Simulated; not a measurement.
The system is CuO (Tenorite).

```
CELL_PARAMETERS angstrom
2.34185 -1.71130 0.00000
2.34185 1.71130 0.00000
-0.85003 0.00000 5.05787
ATOMIC_POSITIONS crystal
Cu 0.50000 0.00000 0.50000
Cu 0.00000 0.50000 0.00000
O 0.41840 0.58160 0.75000
O 0.58160 0.41840 0.25000
```

| Item | Value |
| --- | --- |
| Program | unnamed code |
| Task | relaxation of cell and atoms |
| Functional | r2SCAN |
| Potentials or basis | built-in PAW |
| Cutoff | 500 eV (not typed: the program's choice for these potentials) |
| k mesh | 10 × 10 × 5 |
| Occupations | fermi-dirac, width 0.05 eV |
| Spin | no spin polarisation |

At the start: volume 10.13 Å³/atom.

Question: Where does the relaxation end?

Answer: It ends after 13 steps and the volume is 10.73 Å³/atom (+5.9 %); space group P4_2/mmc (No. 131, to 0.05 Å).

The path:
| step | energy change (eV) | largest force (eV/Å) | volume (Å³) |
| --- | --- | --- | --- |
| 1 | 0.0000 | 0.2855 | 40.54 |
| 2 | -0.0152 | 0.2394 | 40.77 |
| 3 | -0.0588 | 0.0518 | 41.29 |
| 4 | -0.0740 | 0.0003 | 42.96 |
| 5 | -0.0947 | 0.0611 | 42.99 |
| 6 | -0.0997 | 0.0009 | 42.75 |
| 7 | -0.1001 | 0.0009 | 42.77 |
| 8 | -0.1002 | 0.0007 | 42.77 |
| 9 | -0.1093 | 0.0003 | 42.77 |
| 10 | -0.1115 | 0.0253 | 42.98 |
| 11 | -0.1122 | 0.0002 | 42.92 |
| 12 | -0.1122 | 0.0011 | 42.93 |
| 13 | -0.1125 | 0.0011 | 42.93 |

Final structure:
```
Cu O
1.0
     2.04345   -2.04380    0.15903
     2.04345    2.04380    0.15903
    -0.39825    0.00000    5.10826
Cu O
2 2
Direct
  0.50000 0.00000 0.50000
  0.00000 0.50000 0.00000
  0.50001 0.49999 0.75000
  0.49999 0.50001 0.25000
```

Caveat: the plane-wave basis is chosen anew once the cell has moved, so the energies of steps on either side of that aren't comparable; the run has no spin polarisation; the PAW data sets come from PBE, with cores solved anew for the run's functional, which leaves a small shift of forces and pressure.

Timing: the r2SCAN cell relaxation behind this (4 atoms in its input) needed 2.9 min on 2 threads of Arm Neoverse V2, with a peak memory of 0.57 GiB. Command: `dft run input.yaml --threads 2 --pin off --max-ram 5632MiB --backend cpu --events-out ev --progress --plain --runs-dir out`. The host was shared with other jobs. The program was a development build.
